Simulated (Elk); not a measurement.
# ZrB (Fm-3m) in Elk: reference runs, part 2 of 2

Elk 11.2.3 (patched build). Earlier steps stand in the parts before.

### 3 Single point, PBEsol (atoms moved at random, drawn with an rms of 0.05 Å)

Contents of elk.in:

```
tasks
  0

xctype
  22

rgkmax
  8.0

gmaxvr
  14.0

lmaxapw
  10

lmaxo
  10

nrmtscf
  1.5

nempty
  8

epspot
  1e-06

epsengy
  1e-05

maxscl
  120

stype
  3

swidth
  0.001837466

tforce
  .true.

sppath
  './'

avec
  0.00000000000 4.39361323975 4.39361323975
  4.39361323975 0.00000000000 4.39361323975
  4.39361323975 4.39361323975 0.00000000000

atoms
  2
  'Zr.in'
  1
  -0.0015920000 0.0098860000 0.0041700000   0.000 0.000 0.000
  'B.in'
  1
  0.5024290000 0.4913190000 0.5152160000   0.000 0.000 0.000

ngridk
  10 10 10
```

Contents of Zr.in:

```
 'Zr'                                       : spsymb
 'zirconium'                                : spname
  -40.0000                                  : spzn
   166291.1793                              : spmass
  0.316228E-06    2.3900    45.9575    600    : rminsp, rmt, rmaxsp, nrmt
  14                                        : nstsp
   1   0   1   2.00000  T                   : nsp, lsp, ksp, occsp, spcore
   2   0   1   2.00000  T
   2   1   1   2.00000  T
   2   1   2   4.00000  T
   3   0   1   2.00000  T
   3   1   1   2.00000  T
   3   1   2   4.00000  T
   3   2   2   4.00000  T
   3   2   3   6.00000  T
   4   0   1   2.00000  F
   4   1   1   2.00000  F
   4   1   2   4.00000  F
   4   2   2   2.00000  F
   5   0   1   2.00000  F
   1                                        : apword
    0.1500   0  F                           : apwe0, apwdm, apwve
   0                                        : nlx
   5                                        : nlorb
   0   2                                    : lorbl, lorbord
    0.1500   0  F                           : lorbe0, lorbdm, lorbve
    0.1500   1  F
   1   2                                    : lorbl, lorbord
    0.1500   0  F                           : lorbe0, lorbdm, lorbve
    0.1500   1  F
   2   2                                    : lorbl, lorbord
    0.1500   0  F                           : lorbe0, lorbdm, lorbve
    0.1500   1  F
   0   2                                    : lorbl, lorbord
    0.1500   0  F                           : lorbe0, lorbdm, lorbve
   -2.0002   0  T
   1   2                                    : lorbl, lorbord
    0.1500   0  F                           : lorbe0, lorbdm, lorbve
   -1.1708   0  T
```

Contents of B.in:

```
 'B'                                        : spsymb
 'boron'                                    : spname
  -5.00000                                  : spzn
   19707.24742                              : spmass
  0.894427E-06    1.6500    45.4840    300    : rminsp, rmt, rmaxsp, nrmt
   3                                        : nstsp
   1   0   1   2.00000  T                   : nsp, lsp, ksp, occsp, spcore
   2   0   1   2.00000  F
   2   1   1   1.00000  F
   1                                        : apword
    0.1500   0  F                           : apwe0, apwdm, apwve
   0                                        : nlx
   2                                        : nlorb
   0   2                                    : lorbl, lorbord
    0.1500   0  F                           : lorbe0, lorbdm, lorbve
    0.1500   1  F
   1   2                                    : lorbl, lorbord
    0.1500   0  F                           : lorbe0, lorbdm, lorbve
    0.1500   1  F
```

Potentials or basis: APW+lo.

Command:

```bash
OMP_NUM_THREADS=2 elk
```

INFO.OUT:

```text
┌─────────────────────────┐
│ Elk code version 11.2.3 │
└─────────────────────────┘

All units are atomic (Hartree, Bohr, etc.)

┌─────────────────────────────────────────────────┐
│ Ground-state run starting from atomic densities │
└─────────────────────────────────────────────────┘

Lattice vectors :
   0.000000000       4.393613240       4.393613240
   4.393613240       0.000000000       4.393613240
   4.393613240       4.393613240       0.000000000

Reciprocal lattice vectors :
 -0.7150362315      0.7150362315      0.7150362315
  0.7150362315     -0.7150362315      0.7150362315
  0.7150362315      0.7150362315     -0.7150362315

Unit cell volume      :    169.6271903
Brillouin zone volume :    1.462325781

Muffin-tin inner radius fraction :   0.1000000000E-01

Nuclei treated as point charges

Species : 1 (Zr)
 parameters loaded from : Zr.in
 name : zirconium
 nuclear charge    :   -40.00000000
 electronic charge :    40.00000000
 atomic mass :    166291.1793
 muffin-tin radius :    2.390000000
 number of radial points in muffin-tin :    897
 inner part over the whole radius :   0.9824378224E-02
 number on inner part of muffin-tin    :    642
 approximate nuclear radius :   0.8202877663E-04
 number of mesh points to nuclear radius :    330
 atomic positions (lattice), magnetic fields (Cartesian) :
  1 :   0.00000000  0.00000000  0.00000000    0.00000000  0.00000000  0.00000000

Species : 2 (B)
 parameters loaded from : B.in
 name : boron
 nuclear charge    :   -5.000000000
 electronic charge :    5.000000000
 atomic mass :    19707.24742
 muffin-tin radius :    1.650000000
 number of radial points in muffin-tin :    449
 inner part over the whole radius :   0.9702095171E-02
 number on inner part of muffin-tin    :    309
 approximate nuclear radius :   0.4534157419E-04
 number of mesh points to nuclear radius :    132
 atomic positions (lattice), magnetic fields (Cartesian) :
  1 :   0.50402100  0.48143300  0.51104600    0.00000000  0.00000000  0.00000000

Total number of atoms per unit cell :    2
Total muffin-tin volume :    76.00159378
 ratio of muffin-tin to unit cell volume :   0.4480507733

Spin treatment :
 spin-unpolarised

Number of Bravais lattice symmetries :   48
Number of crystal symmetries         :    1
Crystal has no inversion symmetry
Complex Hermitian eigensolver will be used

k-point grid :     10    10    10
k-point offset :    0.000000000       0.000000000       0.000000000
k-point set is reduced with full crystal symmetry group
Total number of k-points :     1000

Muffin-tin radius times maximum |G+k| :    8.000000000
 using average radius
Maximum |G+k| for APW functions       :    3.960396040
Maximum (1/2)|G+k|²                   :    7.842368395
Maximum |G| for potential and density :    14.00000000
Constant for pseudocharge density :    8
 order of it for each species :   15  15
 order of it for pair densities of each species (exact exchange by exxq0 0: 19) :   15   8
Radial integration step length :    1

G-vector grid sizes :     28    28    28
Number of G-vectors :     7799

Maximum angular momentum used for
 APW functions            :   10
 outer part of muffin-tin :   10
 inner part of muffin-tin :    2

Total nuclear charge    :   -45.00000000
Total core charge       :    30.00000000
Total valence charge    :    15.00000000
Total excess charge     :    0.000000000
Total electronic charge :    45.00000000

Effective Wigner radius, rₛ :   0.9654536937

Number of empty states         :     16
Total number of valence states :     24
Total number of core states    :     30

Third-order local-orbitals added for an l without core states : T
Total number of local-orbitals :     20

Exchange-correlation functional :     22     0     0
 PBEsol, Phys. Rev. Lett. 100, 136406 (2008)
 gradient requirement :    1
 generalised gradient approximation (GGA)

Smearing type :    3
[... 16 lines left out ...]

Energies :
 Fermi                       :     0.24682751705181
 sum of occupied eigenvalues :     -2139.2570057549
 electron kinetic            :      3739.5137042308
 core electron kinetic       :      3669.0830056037
 Coulomb                     :     -7245.7363973824
 Coulomb potential           :     -5726.3972829916
 nuclear-nuclear             :     -448.71265954657
 electron-nuclear            :     -7876.2727713746
 Madelung                    :     -4382.5377558866
 xc potential                :     -152.37342699410
 exchange                    :     -113.73371304993
 correlation                 :     -2.5311740701582
 electron entropic           :    -0.35069777978458E-03
 total energy                :     -3622.4879309694

Density of states at Fermi energy :    32.36789000
 (states/Hartree/unit cell)
[... 6 lines left out ...]
Charges :
 core                        :    30.00000000
 valence                     :    15.00000000
 interstitial                :    3.611571149
 muffin-tins (core leakage)
  species : 1 (Zr)
   atom 1                    :    37.39855751     (  0.1274805094E-04)
  species : 2 (B)
   atom 1                    :    3.989871344     (  0.1999155297E-03)
 total in muffin-tins        :    41.38842885
 total calculated charge     :    44.99979036
 total charge                :    45.00000000
 error                       :   0.2096438119E-03

┌─────────────────┐
│ Loop number : 2 │
└─────────────────┘

Energies :
 Fermi                       :     0.24844374648492
 sum of occupied eigenvalues :     -2139.2539690460
 electron kinetic            :      3739.3417263189
 core electron kinetic       :      3668.9236992125
 Coulomb                     :     -7245.7821919200
 Coulomb potential           :     -5726.3446275579
 nuclear-nuclear             :     -448.71265954657
 electron-nuclear            :     -7876.4189575987
 Madelung                    :     -4382.6098781410
 xc potential                :     -152.25106780698
 exchange                    :     -113.73547784042
 correlation                 :     -2.5313576995358
 electron entropic           :    -0.35648816002905E-03
 total energy                :     -3622.7076576292

Density of states at Fermi energy :    33.00509637
 (states/Hartree/unit cell)
[... 6 lines left out ...]
Charges :
 core                        :    30.00000000
 valence                     :    15.00000000
 interstitial                :    3.612242201
 muffin-tins (core leakage)
  species : 1 (Zr)
   atom 1                    :    37.40553400     (  0.1272971347E-04)
  species : 2 (B)
   atom 1                    :    3.982223803     (  0.2000921177E-03)
 total in muffin-tins        :    41.38775780
 total calculated charge     :    44.99979017
 total charge                :    45.00000000
 error                       :   0.2098265176E-03

RMS change in Kohn-Sham potential (target) :    2.210281856     (  0.1000000000E-05)
Absolute change in total energy (target)   :   0.2197266597     (  0.1000000000E-04)

[... 13 loops left out; their totals and residuals stand in TOTENERGY.OUT and RMSDVS.OUT ...]

┌──────────────────┐
│ Loop number : 16 │
└──────────────────┘

Energies :
 Fermi                       :     0.40007718787928
 sum of occupied eigenvalues :     -2134.8367075922
 electron kinetic            :      3741.6771841838
 core electron kinetic       :      3669.1104831738
 Coulomb                     :     -7247.2642380772
 Coulomb potential           :     -5723.7706752729
 nuclear-nuclear             :     -448.71265954657
 electron-nuclear            :     -7882.0784224679
 Madelung                    :     -4385.3789004407
 xc potential                :     -152.74321650306
 exchange                    :     -113.80921609987
 correlation                 :     -2.5388615378478
 electron entropic           :    -0.27999509819286E-03
 total energy                :     -3621.9354115262

Density of states at Fermi energy :    24.76624409
 (states/Hartree/unit cell)
[... 6 lines left out ...]
Charges :
 core                        :    30.00000000
 valence                     :    15.00000000
 interstitial                :    3.619912447
 muffin-tins (core leakage)
  species : 1 (Zr)
   atom 1                    :    37.71704194     (  0.1206718374E-04)
  species : 2 (B)
   atom 1                    :    3.663045613     (  0.2032597418E-03)
 total in muffin-tins        :    41.38008755
 total calculated charge     :    44.99978653
 total charge                :    45.00000000
 error                       :   0.2134686812E-03

RMS change in Kohn-Sham potential (target) :   0.1881507924E-06 (  0.1000000000E-05)
Absolute change in total energy (target)   :   0.4982316113E-05 (  0.1000000000E-04)

Convergence targets achieved

┌──────────────────┐
│ Loop number : 17 │
└──────────────────┘

Energies :
 Fermi                       :     0.40007718626782
 sum of occupied eigenvalues :     -2134.8367077979
 electron kinetic            :      3741.6771831584
 core electron kinetic       :      3669.1104816327
 Coulomb                     :     -7247.2642374663
 Coulomb potential           :     -5723.7706744349
 nuclear-nuclear             :     -448.71265954657
 electron-nuclear            :     -7882.0784220934
 Madelung                    :     -4385.3789002488
 xc potential                :     -152.74321652133
 exchange                    :     -113.80921610545
 correlation                 :     -2.5388615369975
 electron entropic           :    -0.27999514737531E-03
 total energy                :     -3621.9354119455

Density of states at Fermi energy :    24.76625009
 (states/Hartree/unit cell)
[... 6 lines left out ...]
Charges :
 core                        :    30.00000000
 valence                     :    15.00000000
 interstitial                :    3.619912402
 muffin-tins (core leakage)
  species : 1 (Zr)
   atom 1                    :    37.71704196     (  0.1206718476E-04)
  species : 2 (B)
   atom 1                    :    3.663045637     (  0.2032597355E-03)
 total in muffin-tins        :    41.38008760
 total calculated charge     :    44.99978653
 total charge                :    45.00000000
 error                       :   0.2134686758E-03

┌──────────────────────────────┐
│ Self-consistent loop stopped │
└──────────────────────────────┘

Warning : core states of species 2 leak from the muffin-tin :   0.2032597355E-03

Warning : forces by one radial function for each l from d on (see nxlo)

Wrote STATE.OUT

Warning : forces can be off the total's slope at a low rgkmax or by a GGA

Forces :
 species :    1 (Zr)
  atom :    1
   Hellmann-Feynman          :    -0.01069001    0.02087703   -0.01992852
   IBS                       :     0.00731718   -0.01409390    0.01338330
   total force               :    -0.00337283    0.00678313   -0.00654522
   total magnitude           :     0.01001134
 species :    2 (B)
  atom :    1
   Hellmann-Feynman          :     0.00281203   -0.00567468    0.00547091
   IBS                       :     0.00056080   -0.00110846    0.00107432
   total force               :     0.00337283   -0.00678313    0.00654522
   total magnitude           :     0.01001134
```

Run time: 5.8 min. Hardware: 2 threads of Arm Neoverse V2, shared host; peak memory 0.21 GiB.

What came out:

```
Free energy                          : -98557.8835 eV
Largest force                        : 0.515 eV/Å
Band gap on the k mesh               : none (metal or under the smearing width)
Density of states at the Fermi level : 0.91 states/eV per cell
```

Forces on the atoms (eV/Å):
```
Zr  -0.173  0.349 -0.337
B    0.173 -0.349  0.337
```

Caveat: forces at this basis size can be off by some per cent; some core charge leaks from the spheres.
